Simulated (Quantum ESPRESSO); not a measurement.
# CuO (Tenorite) (C2/c) in Quantum ESPRESSO: further runs, part 2 of 2

Quantum ESPRESSO 7.5. The steps go on from the part before.

## (3) Band structure, LDA

Input file pw.in:

```
&CONTROL
  calculation = 'scf'
  prefix = 'pwscf'
  outdir = './tmp'
  pseudo_dir = './pseudo'
  tprnfor = .true.
  tstress = .true.
  disk_io = 'low'
/
&SYSTEM
  ibrav = 0
  celldm(1) = 8
  nat = 4
  ntyp = 2
  ecutwfc = 56
  ecutrho = 448
  nbnd = 34
  occupations = 'smearing'
  smearing = 'fd'
  degauss = 0.00367493
/
&ELECTRONS
  conv_thr = 8d-10
  electron_maxstep = 120
  mixing_beta = 0.5
/
ATOMIC_SPECIES
Cu    63.5460 cu_lda_v1.2.uspp.F.UPF
O     15.9990 o_lda_v1.2.uspp.F.UPF
CELL_PARAMETERS alat
  0.5531818906194  -0.4042360396340   0.0000000000000
  0.5531818906194   0.4042360396340   0.0000000000000
 -0.2007898793840   0.0000000000000   1.1947484912637
ATOMIC_POSITIONS crystal
Cu     0.5000000000    0.0000000000    0.5000000000
Cu     0.0000000000    0.5000000000    0.0000000000
O      0.4184000000    0.5816000000    0.7500000000
O      0.5816000000    0.4184000000    0.2500000000
K_POINTS automatic
10 10 5 0 0 0
```

Input file bands.in:

```
&CONTROL
  calculation = 'bands'
  prefix = 'pwscf'
  outdir = './tmp'
  pseudo_dir = './pseudo'
  disk_io = 'low'
  verbosity = 'high'
/
&SYSTEM
  ibrav = 0
  celldm(1) = 8
  nat = 4
  ntyp = 2
  ecutwfc = 56
  ecutrho = 448
  nbnd = 34
  occupations = 'smearing'
  smearing = 'fd'
  degauss = 0.00367493
/
&ELECTRONS
  conv_thr = 1d-08
  electron_maxstep = 120
  mixing_beta = 0.5
  diago_full_acc = .true.
  startingwfc = 'random'
/
ATOMIC_SPECIES
Cu    63.5460 cu_lda_v1.2.uspp.F.UPF
O     15.9990 o_lda_v1.2.uspp.F.UPF
CELL_PARAMETERS alat
  0.5531818906194  -0.4042360396340   0.0000000000000
  0.5531818906194   0.4042360396340   0.0000000000000
 -0.2007898793840   0.0000000000000   1.1947484912637
ATOMIC_POSITIONS crystal
Cu     0.5000000000    0.0000000000    0.5000000000
Cu     0.0000000000    0.5000000000    0.0000000000
O      0.4184000000    0.5816000000    0.7500000000
O      0.5816000000    0.4184000000    0.2500000000
K_POINTS crystal
60
 0.0000000000  0.0000000000  0.0000000000 1
-0.0625000000 -0.0625000000  0.0000000000 1
-0.1250000000 -0.1250000000  0.0000000000 1
-0.1875000000 -0.1875000000  0.0000000000 1
-0.2500000000 -0.2500000000  0.0000000000 1
-0.3125000000 -0.3125000000  0.0000000000 1
-0.3750000000 -0.3750000000  0.0000000000 1
-0.4375000000 -0.4375000000  0.0000000000 1
-0.5000000000 -0.5000000000  0.0000000000 1
-0.5123923851 -0.5123923851  0.1637549418 1
-0.5247847702 -0.5247847702  0.3275098836 1
-0.5000000000 -0.5000000000  0.5000000000 1
-0.5667537928 -0.4332462072  0.5000000000 1
-0.6335075857 -0.3664924143  0.5000000000 1
-0.3664924143  0.3664924143  0.5000000000 1
-0.3206808625  0.3206808625  0.5000000000 1
-0.2748693107  0.2748693107  0.5000000000 1
-0.2290577589  0.2290577589  0.5000000000 1
-0.1832462072  0.1832462072  0.5000000000 1
-0.1374346554  0.1374346554  0.5000000000 1
-0.0916231036  0.0916231036  0.5000000000 1
-0.0458115518  0.0458115518  0.5000000000 1
 0.0000000000  0.0000000000  0.5000000000 1
-0.0594019037 -0.0594019037  0.5215612645 1
-0.1188038075 -0.1188038075  0.5431225291 1
-0.1782057112 -0.1782057112  0.5646837936 1
-0.2376076149 -0.2376076149  0.5862450582 1
-0.2970095186 -0.2970095186  0.6078063227 1
-0.3564114224 -0.3564114224  0.6293675873 1
-0.4158133261 -0.4158133261  0.6509288518 1
-0.4752152298 -0.4752152298  0.6724901164 1
-0.5000000000 -0.5000000000  0.0000000000 1
-0.5563658165 -0.4436341835  0.0000000000 1
-0.6127316330 -0.3872683670  0.0000000000 1
-0.3872683670  0.3872683670  0.0000000000 1
-0.3442385485  0.3442385485  0.0000000000 1
-0.3012087299  0.3012087299  0.0000000000 1
-0.2581789113  0.2581789113  0.0000000000 1
-0.2151490928  0.2151490928  0.0000000000 1
-0.1721192742  0.1721192742  0.0000000000 1
-0.1290894557  0.1290894557  0.0000000000 1
-0.0860596371  0.0860596371  0.0000000000 1
-0.0430298186  0.0430298186  0.0000000000 1
 0.0000000000  0.0000000000  0.0000000000 1
-0.0714285714  0.0000000000  0.0000000000 1
-0.1428571429  0.0000000000  0.0000000000 1
-0.2142857143  0.0000000000  0.0000000000 1
-0.2857142857  0.0000000000  0.0000000000 1
-0.3571428571  0.0000000000  0.0000000000 1
-0.4285714286  0.0000000000  0.0000000000 1
-0.5000000000  0.0000000000  0.0000000000 1
-0.5000000000  0.0000000000  0.5000000000 1
-0.4375000000  0.0000000000  0.4375000000 1
-0.3750000000  0.0000000000  0.3750000000 1
-0.3125000000  0.0000000000  0.3125000000 1
-0.2500000000  0.0000000000  0.2500000000 1
-0.1875000000  0.0000000000  0.1875000000 1
-0.1250000000  0.0000000000  0.1250000000 1
-0.0625000000  0.0000000000  0.0625000000 1
 0.0000000000  0.0000000000  0.0000000000 1
```

Potentials or basis: GBRV 1.5 LDA.

Started as:

```bash
> OMP_NUM_THREADS=1 mpirun -n 2 pw.x -nk 2 -in pw.in > pw.out
> OMP_NUM_THREADS=1 mpirun -n 2 pw.x -nk 2 -in bands.in > bands.out
```

pw.out:

```text
This program is part of the open-source Quantum ESPRESSO suite
     for quantum simulation of materials; please cite
         "P. Giannozzi et al., J. Phys.:Condens. Matter 21 395502 (2009);
         "P. Giannozzi et al., J. Phys.:Condens. Matter 29 465901 (2017);
         "P. Giannozzi et al., J. Chem. Phys. 152 154105 (2020);
     in publications or presentations arising from this work. More details at

     Message from routine setup:
     using ibrav=0 with symmetry is DISCOURAGED, use correct ibrav instead

     K-points division:     npool     =       2
     Subspace diagonalization in iterative solution of the eigenvalue problem:
     a serial algorithm will be used

     G-vector sticks info
     --------------------
     sticks:   dense  smooth     PW     G-vecs:    dense   smooth      PW
     Sum        1021     515    163                43821    15447    2735

     Using Slab Decomposition

     bravais-lattice index     =            0
     lattice parameter (alat)  =       8.0000  a.u.
     unit-cell volume          =     273.5769 (a.u.)^3
     number of atoms/cell      =            4
     number of atomic types    =            2
     number of electrons       =        50.00
     number of Kohn-Sham states=           34
     kinetic-energy cutoff     =      56.0000  Ry
     charge density cutoff     =     448.0000  Ry
     scf convergence threshold =      8.0E-10
     mixing beta               =       0.5000
     number of iterations used =            8  plain     mixing
     Exchange-correlation= SLA  PZ   NOGX NOGC
                           (   1   1   0   0   0   0   0)

     celldm(1)=   8.000000  celldm(2)=   0.000000  celldm(3)=   0.000000
     celldm(4)=   0.000000  celldm(5)=   0.000000  celldm(6)=   0.000000

     crystal axes: (cart. coord. in units of alat)
               a(1) = (   0.553182  -0.404236   0.000000 )
               a(2) = (   0.553182   0.404236   0.000000 )
               a(3) = (  -0.200790   0.000000   1.194748 )

     reciprocal axes: (cart. coord. in units 2 pi/alat)
               b(1) = (  0.903862 -1.236901  0.151903 )
               b(2) = (  0.903862  1.236901  0.151903 )
               b(3) = ( -0.000000  0.000000  0.836996 )

     PseudoPot. # 1 for Cu read from file:
     cu_lda_v1.2.uspp.F.UPF
     Pseudo is Ultrasoft + core correction, Zval = 19.0
     Generated by new atomic code, or converted to UPF format
     Using radial grid of  867 points,  6 beta functions with:
                l(1) =   0
                l(2) =   0
                l(3) =   1
                l(4) =   1
                l(5) =   2
                l(6) =   2
     Q(r) pseudized with  8 coefficients,  rinner =    1.150   1.150   1.150
                                                       1.150   1.150

     PseudoPot. # 2 for O  read from file:
     o_lda_v1.2.uspp.F.UPF
     Pseudo is Ultrasoft + core correction, Zval =  6.0
     Generated by new atomic code, or converted to UPF format
     Using radial grid of  737 points,  5 beta functions with:
                l(1) =   0
                l(2) =   0
                l(3) =   1
                l(4) =   1
                l(5) =   2
     Q(r) pseudized with  8 coefficients,  rinner =    0.900   0.900   0.900
                                                       0.900   0.900

     atomic species   valence    mass     pseudopotential
     Cu               19.00    63.54600     Cu( 1.00)
     O                 6.00    15.99900     O ( 1.00)

      4 Sym. Ops., with inversion, found ( 2 have fractional translation)

   Cartesian axes

     site n.     atom                  positions (alat units)
         1        Cu     tau(   1) = (   0.1761960  -0.2021180   0.5973742  )
         2        Cu     tau(   2) = (   0.2765909   0.2021180   0.0000000  )
         3        O      tau(   3) = (   0.4025895   0.0659713   0.8960614  )
         4        O      tau(   4) = (   0.5029844  -0.0659713   0.2986871  )

     number of k points=   141  Fermi-Dirac smearing, width (Ry)=  0.0037

     Number of k-points >= 100: set verbosity='high' to print them.

     Dense  grid:    43821 G-vectors     FFT dimensions: (  40,  40,  72)

     Smooth grid:    15447 G-vectors     FFT dimensions: (  27,  27,  48)

     Check: negative core charge=   -0.000002

     Initial potential from superposition of free atoms

     starting charge      48.0000, renormalised to      50.0000
     Starting wfcs are   34 randomized atomic wfcs

     Self-consistent Calculation

     iteration #  1     ecut=    56.00 Ry     beta= 0.50
     Davidson diagonalization with overlap
     ethr =  1.00E-02,  avg # of iterations =  4.3

     total energy              =    -869.01918772 Ry
     estimated scf accuracy    <       4.75630218 Ry

     iteration #  2     ecut=    56.00 Ry     beta= 0.50
     Davidson diagonalization with overlap
     ethr =  9.51E-03,  avg # of iterations =  3.0

     total energy              =    -870.61116664 Ry
     estimated scf accuracy    <       8.78441496 Ry

     iteration #  3     ecut=    56.00 Ry     beta= 0.50
     Davidson diagonalization with overlap
     ethr =  9.51E-03,  avg # of iterations =  2.0
[... 50 lines left out ...]
     total energy              =    -871.54836289 Ry
     estimated scf accuracy    <       0.00000014 Ry

     iteration # 11     ecut=    56.00 Ry     beta= 0.50
     Davidson diagonalization with overlap
     ethr =  2.87E-10,  avg # of iterations =  2.0

     total energy              =    -871.54836291 Ry
     estimated scf accuracy    <          7.5E-09 Ry

     iteration # 12     ecut=    56.00 Ry     beta= 0.50
     Davidson diagonalization with overlap
     ethr =  1.49E-11,  avg # of iterations =  2.4

     End of self-consistent calculation

     Number of k-points >= 100: set verbosity='high' to print the bands.

     the Fermi energy is    11.4235 ev

!    total energy              =    -871.54836292 Ry
     estimated scf accuracy    <          6.2E-10 Ry
     smearing contrib. (-TS)   =      -0.00140624 Ry
     internal energy E=F+TS    =    -871.54695668 Ry

     The total energy is F=E-TS. E is the sum of the following terms:
     one-electron contribution =    -620.12235733 Ry
     hartree contribution      =     336.39163488 Ry
     xc contribution           =     -90.64730122 Ry
     ewald contribution        =    -497.16893300 Ry

     convergence has been achieved in  12 iterations

     Forces acting on atoms (cartesian axes, Ry/au):

     atom    1 type  1   force =    -0.00000000   -0.00000000    0.00000000
     atom    2 type  1   force =     0.00000000    0.00000000   -0.00000000
     atom    3 type  2   force =     0.00000000   -0.01711265    0.00000000
     atom    4 type  2   force =     0.00000000    0.01711265   -0.00000000

     Total force =     0.024201     Total SCF correction =     0.000003

     Computing stress (Cartesian axis) and pressure

          total   stress  (Ry/bohr**3)                   (kbar)     P=      -88.10
  -0.00066048   0.00000000   0.00000061          -97.16        0.00        0.09
   0.00000000  -0.00035855  -0.00000000            0.00      -52.74       -0.00
   0.00000061  -0.00000000  -0.00077769            0.09       -0.00     -114.40

=------------------------------------------------------------------------------=
   JOB DONE.
=------------------------------------------------------------------------------=
```

bands.out:

```text
This program is part of the open-source Quantum ESPRESSO suite
     for quantum simulation of materials; please cite
         "P. Giannozzi et al., J. Phys.:Condens. Matter 21 395502 (2009);
         "P. Giannozzi et al., J. Phys.:Condens. Matter 29 465901 (2017);
         "P. Giannozzi et al., J. Chem. Phys. 152 154105 (2020);
     in publications or presentations arising from this work. More details at
[... 811 lines left out ...]
     8.2780   8.3827   8.6883   8.7409   8.9775   9.1505   9.2108   9.7198
    11.6361  12.3743  13.0877  17.2947  19.4179  24.5108  26.9429  27.5614
    28.0110  28.1583

=------------------------------------------------------------------------------=
   JOB DONE.
=------------------------------------------------------------------------------=
```

Results:

* Free energy: -11858.0196 eV
* Pressure: -8.8 GPa
* Largest force: 0.440 eV/Å
* Band gap on the k mesh: none (metal or under the smearing width)

Forces in eV/Å, atoms in the order of the input:
```
Cu   0.000  0.000  0.000
Cu   0.000  0.000  0.000
O    0.000 -0.440  0.000
O    0.000  0.440  0.000
```

Levels at the corners of the path, in eV from the Fermi level:
```csv
point,band 22,band 23,band 24,band 25,band 26,band 27,band 28,band 29
Γ,-2.27,-2.21,-1.70,0.21,0.95,1.66,5.87,7.99
Y,-2.18,-1.66,-1.25,-0.68,1.07,3.15,6.86,8.29
F,-1.89,-1.37,-1.35,-0.67,0.19,4.06,5.95,8.48
L,-1.70,-1.34,-1.34,-0.41,-0.41,5.02,5.02,8.80
I,-1.85,-1.53,-1.53,-0.29,-0.29,5.66,5.66,8.88
I1,-1.85,-1.53,-1.53,-0.29,-0.29,5.66,5.66,8.88
Z,-2.27,-1.56,-1.56,0.24,0.24,3.85,3.85,11.47
F1,-1.89,-1.37,-1.35,-0.67,0.19,4.06,5.95,8.48
Y,-2.18,-1.66,-1.25,-0.68,1.07,3.15,6.86,8.29
X1,-2.05,-1.42,-1.35,-1.34,0.89,4.70,6.98,7.45
X,-2.05,-1.42,-1.35,-1.34,0.89,4.70,6.98,7.45
Γ,-2.27,-2.21,-1.70,0.21,0.95,1.66,5.87,7.99
N,-1.64,-1.55,-1.45,0.00,0.25,4.64,6.14,6.80
M,-2.19,-1.76,-1.65,-0.09,0.75,4.94,6.36,7.86
Γ,-2.27,-2.21,-1.70,0.21,0.95,1.66,5.87,7.99
```

Caveat: the run has no spin polarisation; semilocal functionals often make such compounds metallic where correlation or magnetic order opens a gap, which also shifts bond lengths. With open d or f shells a metallic result of LDA can be an artefact of self-interaction; +U or a hybrid may open a gap.

## (4) Band structure, r2SCAN

Edit pw.in of step 3 so:

```diff
@@ -14,5 +14,5 @@
   ntyp = 2
-  ecutwfc = 56
-  ecutrho = 448
+  ecutwfc = 88
   nbnd = 34
+  input_dft = 'r2scan'
   occupations = 'smearing'
@@ -20,5 +20,6 @@
   degauss = 0.00367493
+  nosym = .true.
 /
 &ELECTRONS
-  conv_thr = 8d-10
+  conv_thr = 1d-08
   electron_maxstep = 120
@@ -27,4 +28,4 @@
 ATOMIC_SPECIES
-Cu    63.5460 cu_lda_v1.2.uspp.F.UPF
-O     15.9990 o_lda_v1.2.uspp.F.UPF
+Cu    63.5460 Cu_ONCV_PBE-1.2.upf
+O     15.9990 O_ONCV_PBE-1.2.upf
 CELL_PARAMETERS alat
@@ -39,2 +40,2 @@
 K_POINTS automatic
-10 10 5 0 0 0
+7 7 4 0 0 0
```

Edit bands.in of step 3 so:

```diff
@@ -13,5 +13,5 @@
   ntyp = 2
-  ecutwfc = 56
-  ecutrho = 448
+  ecutwfc = 88
   nbnd = 34
+  input_dft = 'r2scan'
   occupations = 'smearing'
@@ -19,2 +19,3 @@
   degauss = 0.00367493
+  nosym = .true.
 /
@@ -28,4 +29,4 @@
 ATOMIC_SPECIES
-Cu    63.5460 cu_lda_v1.2.uspp.F.UPF
-O     15.9990 o_lda_v1.2.uspp.F.UPF
+Cu    63.5460 Cu_ONCV_PBE-1.2.upf
+O     15.9990 O_ONCV_PBE-1.2.upf
 CELL_PARAMETERS alat
```

Potentials or basis: SG15 PBE 1.2.

Started as:

```bash
> OMP_NUM_THREADS=1 mpirun -n 2 pw.x -nk 2 -in pw.in > pw.out
> OMP_NUM_THREADS=1 mpirun -n 2 pw.x -nk 2 -in bands.in > bands.out
```

It converged, with:

* Free energy: -10806.8724 eV
* Pressure: -1.0 GPa
* Largest force: 0.245 eV/Å
* Band gap on the k mesh: none (metal or under the smearing width)

Forces on the atoms (eV/Å):
```
Cu   0.000  0.000  0.000
Cu   0.000  0.000  0.000
O    0.000 -0.245  0.000
O    0.000  0.245  0.000
```

Stress tensor (GPa, compression positive):
```
-1.23  0.00 -0.47
 0.00  0.42  0.00
-0.47  0.00 -2.10
```

Levels at the corners of the path, in eV from the Fermi level:
| point | band 23 | band 24 | band 25 | band 26 | band 27 | band 28 |
| --- | --- | --- | --- | --- | --- | --- |
| Γ | -2.27 | -1.76 | 0.21 | 0.97 | 2.09 | 6.67 |
| Y | -1.76 | -1.30 | -0.70 | 1.10 | 3.93 | 7.82 |
| F | -1.42 | -1.41 | -0.71 | 0.19 | 4.83 | 6.81 |
| L | -1.38 | -1.38 | -0.44 | -0.44 | 5.82 | 5.82 |
| I | -1.57 | -1.57 | -0.31 | -0.31 | 6.48 | 6.48 |
| I1 | -1.57 | -1.57 | -0.31 | -0.31 | 6.48 | 6.48 |
| Z | -1.60 | -1.60 | 0.25 | 0.25 | 4.40 | 4.40 |
| F1 | -1.42 | -1.41 | -0.71 | 0.19 | 4.83 | 6.81 |
| Y | -1.76 | -1.30 | -0.70 | 1.10 | 3.93 | 7.82 |
| X1 | -1.48 | -1.38 | -1.37 | 0.92 | 5.46 | 7.89 |
| X | -1.48 | -1.38 | -1.37 | 0.92 | 5.46 | 7.89 |
| Γ | -2.27 | -1.76 | 0.21 | 0.97 | 2.09 | 6.67 |
| N | -1.59 | -1.50 | 0.01 | 0.26 | 5.50 | 6.98 |
| M | -1.84 | -1.68 | -0.11 | 0.76 | 5.73 | 7.22 |
| Γ | -2.27 | -1.76 | 0.21 | 0.97 | 2.09 | 6.67 |

Caveat: the k mesh is coarse; the potentials were made for another functional, which shifts forces and pressure; the run has no spin polarisation; semilocal functionals often make such compounds metallic where correlation or magnetic order opens a gap, which also shifts bond lengths. With open d or f shells a metallic result of r2SCAN can be an artefact of self-interaction; +U or a hybrid may open a gap.

## (5) The runs side by side

```tsv
level	potentials or basis	k mesh	cutoff (eV)	SCF threshold	form of the LDA correlation	symmetry	gap on the mesh (eV)	pressure (GPa)	largest force (eV/Å)
PBEsol	GBRV 1.5 PBEsol	10 × 10 × 5	762	8e-10 Ry	-	-	none	-2.2	0.34
LDA	GBRV 1.5 LDA	10 × 10 × 5	762	8e-10 Ry	PZ81	-	none	-8.8	0.44
r2SCAN	SG15 PBE 1.2	7 × 7 × 4	1197	1e-08 Ry	-	off	none	-1.0	0.25
```

Alike in all rows: task band structure; no spin polarisation; cell as given; smearing fermi-dirac 0.05 eV.

Caveats: the run has no spin polarisation; semilocal functionals often make such compounds metallic where correlation or magnetic order opens a gap, which also shifts bond lengths; the potentials were made for another functional, which shifts forces and pressure (some runs).

Absolute energies hang on the potentials; compare differences alone.
